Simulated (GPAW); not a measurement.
CdS (Greenockite): relaxation of cell and atoms with r2SCAN

Crystal: CdS (Greenockite).

```
CELL_PARAMETERS angstrom
4.15000 0.00000 0.00000
-2.07500 3.59401 0.00000
0.00000 0.00000 6.73700
ATOMIC_POSITIONS crystal
Cd 0.66667 0.33333 0.50000
Cd 0.33333 0.66667 0.00000
S 0.66667 0.33333 0.87500
S 0.33333 0.66667 0.37500
```

| Property | Result |
| --- | --- |
| Program | GPAW 26.7.0 |
| Task | relaxation of cell and atoms |
| Functional | r2SCAN |
| Potentials or basis | GPAW PAW data sets (gpaw-data 1.2.1) |
| Cutoff | 600 eV |
| Basis | pw |
| k mesh | 5 × 5 × 3 |
| Occupations | fermi-dirac, width 0.05 eV |
| Spin | no spin polarisation |
| Maxiter | 150 |
| Optimizer | BFGS |
| Fmax | 0.02 eV/Å |
| Max steps | 40 |
| Convergence | density=1e-06 energy=1e-06 eigenstates=1e-10 |

The relaxed volume is 25.35 Å³/atom and the relaxed cell is a = 4.160 Å, b = 4.160 Å, c = 6.766 Å, α = 90.00°, β = 90.00°, γ = 120.00°. The space group after relaxing (to 0.05 Å) is P6_3mc (No. 186) and the energy gained by relaxing is 0.7 meV/atom. The ionic steps are 5 and the pressure after relaxing is 0.0 GPa. The largest force after relaxing is 0.010 eV/Å. The band gap on the k mesh is 1.60 eV, direct.

Forces on the atoms (eV/Å):
```
Cd   0.000  0.000  0.009
Cd   0.000  0.000  0.010
S    0.000  0.000 -0.010
S    0.000  0.000 -0.010
```

Stress tensor (GPa, compression positive):
```
 0.07  0.00  0.00
 0.00  0.07  0.00
 0.00  0.00 -0.07
```

Step by step:
| step | energy change (eV) | largest force (eV/Å) | pressure (GPa) | volume (Å³) |
| --- | --- | --- | --- | --- |
| 1 | 0.0000 | 0.0693 | 0.59 | 100.48 |
| 2 | -0.0007 | 0.0564 | 0.52 | 100.58 |
| 3 | -0.0027 | 0.0109 | 0.14 | 101.19 |
| 4 | -0.0028 | 0.0127 | 0.11 | 101.26 |
| 5 | -0.0029 | 0.0097 | 0.02 | 101.40 |

Final structure:
```
Cd S
1.0
     4.15997    0.00000    0.00000
    -2.07999    3.60264    0.00000
     0.00000    0.00000    6.76572
Cd S
2 2
Direct
  0.66667 0.33333 0.49902
  0.33333 0.66667 0.99902
  0.66667 0.33333 0.87596
  0.33333 0.66667 0.37596
```

Levels at points of the mesh, in eV from the valence-band top:
```
           k point  band 14  band 15  band 16  band 17  band 18  band 19  band 20  band 21  band 22  band 23
(0.00, 0.00, 0.00)    -0.75    -0.75    -0.04     0.00     0.00     1.60     3.20     6.95     6.95     7.26
```

Run time: 9.2 min on 1 thread of Arm Neoverse V1 (shared host), peak memory 0.8 GiB.

Caveat: the real-space grid changes only in steps as the cell moves; the PAW data sets were made with another functional, which shifts forces and pressure a little. Zero-point motion and thermal expansion aren't in these numbers.
